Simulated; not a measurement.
# Bi2TeSe2 (Skippenite): relaxation of cell and atoms with PBEsol

The system is Bi2TeSe2 (Skippenite).

```xyz
5
Lattice="2.0915 1.2075 9.7123 -2.0915 1.2075 9.7123 0.0000 -2.4151 9.7123" Properties=species:S:1:pos:R:3 pbc="T T T"
Bi    0.0000    0.0000   17.5387
Bi    0.0000    0.0000   11.5983
Te    0.0000    0.0000    0.0000
Se    0.0000    0.0000   22.9716
Se    0.0000    0.0000    6.1654
```

```
Program               : unnamed code
Task                  : relaxation of cell and atoms
Functional            : PBEsol
Potentials or basis   : built-in PAW
Cutoff                : 420 eV (not typed: the program's choice for these potentials)
k mesh                : 7 × 7 × 7
Occupations           : fermi-dirac, width 0.05 eV
Spin                  : no spin polarisation
Target pressure       : 20 GPa
Target pressure (GPa) : 20
```

The relaxed volume is 23.26 Å³/atom and the relaxed cell is a = 9.295 Å, b = 9.295 Å, c = 9.295 Å, α = 23.95°, β = 23.95°, γ = 23.95°. The space group after relaxing (to 0.05 Å) is R-3m (No. 166). The energy change on relaxing (the enthalpy is what falls) is +247.4 meV/atom and the ionic steps are 8. The pressure after relaxing is 20.0 GPa. The band gap on the k mesh is none (metal or under the smearing width).

The path:
```tsv
step	energy change (eV)	largest force (eV/Å)	volume (Å³)
1	0.0000	1.7910	147.17
2	0.7257	1.4277	126.49
3	0.9297	0.7690	120.12
4	1.3656	0.1999	115.34
5	1.1867	0.0401	116.66
6	1.2308	0.0042	116.30
7	1.2321	0.0006	116.29
8	1.2368	0.0009	116.29
```

Final structure:
```cif
data_structure
_symmetry_space_group_name_H-M 'P 1'
_symmetry_Int_Tables_number 1
_cell_length_a 9.2955
_cell_length_b 9.2955
_cell_length_c 9.2955
_cell_angle_alpha 23.950
_cell_angle_beta 23.950
_cell_angle_gamma 23.950
_cell_volume 116.29
loop_
_atom_site_label
_atom_site_type_symbol
_atom_site_fract_x
_atom_site_fract_y
_atom_site_fract_z
_atom_site_occupancy
Bi1 Bi 0.59175 0.59175 0.59175 1
Bi2 Bi 0.40825 0.40825 0.40825 1
Te1 Te 0.00000 0.00000 0.00000 1
Se1 Se 0.80070 0.80070 0.80070 1
Se2 Se 0.19930 0.19930 0.19930 1
```

Levels at points of the mesh, in eV from the Fermi level:
| k point | band 36 | band 37 | band 38 | band 39 | band 40 | band 41 | band 42 | band 43 |
| --- | --- | --- | --- | --- | --- | --- | --- | --- |
| (0.00, 0.00, 0.00) | -2.18 | -0.97 | -0.97 | 0.35 | 0.74 | 0.82 | 0.82 | 2.61 |

Run time: 48 s on 2 threads of Intel(R) Xeon(R) Platinum 8488C (Sapphire Rapids), on a shared host, peak memory 0.68 GiB.

Caveat: the volume moved by over 15 %; the plane-wave basis is chosen anew once the cell has moved, so the energies of steps on either side of that aren't comparable; spin-orbit coupling is left out, which moves the levels of the heavy elements; the PAW data sets come from PBE, with cores solved anew for the run's functional, which leaves a small shift of forces and pressure.
